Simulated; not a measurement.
Relaxation of ScPt₃

Theory: DFT r2SCAN, scalar-relativistic, plane waves, PAW. Settings: 500 eV cutoff, 10×10×10 k-mesh, Gaussian smearing of 0.10 eV, no spin polarisation.

What was changed: relaxed at 20 GPa.

Spin–orbit coupling is left out, which can shift energies with elements as heavy as these.

Other phases may be more stable at this pressure.

Command:

```bash
dft run input.yaml --threads 1 --pin off --max-ram 2560MiB --backend cpu --events-out ev --progress --plain --runs-dir out
```

Input:

```yaml
crystal:
  lattice:
    - [3.8760966499, 0.0, 0.0]
    - [0.0, 3.8760966499, 0.0]
    - [0.0, 0.0, 3.8760966499]
  atoms:
    - { symbol: Sc, position: [0.0, 0.0, 0.0] }
    - { symbol: Pt, position: [0.0, 0.5, 0.5] }
    - { symbol: Pt, position: [0.5, 0.0, 0.5] }
    - { symbol: Pt, position: [0.5, 0.5, 0.0] }
basis:
  ecutwfc: 500
kpoints:
  mp_grid: { grid: [10, 10, 10] }
hamiltonian:
  xc: r2scan
scf:
  occupations: { method: gaussian, width: 0.1 }
output:
  forces: true
  stress: true
  eigenvalues: true
relax:
  adjacent_minimum: "off"
  f_tol: 0.008
  max_steps: 50
  cell: { stress_tol: 0.08, p_target: 20.0 }
```

F is the free energy. Steps run on the plane waves of an earlier cell, but the last one, and at times one on the way, on a freshly chosen basis, so a repeated geometry can differ a little in energy. The relaxation lowers the enthalpy F + PV at the target pressure, so F itself can rise.

Steps:

| step | F − F(1) (eV) | largest force component (eV/Å) | V (Å³/atom) | P (GPa) |
| --- | --- | --- | --- | --- |
| 1 | 0.0000 | 0.000 | 14.559 | 20.60 |
| 2 | -0.0388 | 0.000 | 14.638 | 18.90 |
| 3 | -0.0140 | 0.000 | 14.587 | 20.00 |
| 4 | -0.0141 | 0.000 | 14.587 | 20.00 |

Relaxed structure:

```xyz
4
Lattice="3.8786 0.0000 0.0000 0.0000 3.8786 0.0000 0.0000 0.0000 3.8786" Properties=species:S:1:pos:R:3 pbc="T T T"
Sc    0.0000    0.0000    0.0000
Pt    0.0000    1.9393    1.9393
Pt    1.9393    0.0000    1.9393
Pt    1.9393    1.9393    0.0000
```

It takes space group Pm-3m (No. 221, cubic). The conventional cell has a = 3.879 Å, b = 3.879 Å, c = 3.879 Å, α = 90.00°, β = 90.00°, γ = 90.00°. Around Sc (site symmetry m-3m) lie 12 Pt at 2.74 Å. Pt (site symmetry 4/mmm) is surrounded by 4 Sc at 2.74 Å and 8 Pt at 2.74 Å.

The run converged. It took 65 s on 1 thread of Arm Neoverse V1, with other jobs on the host, peak memory 0.54 GiB.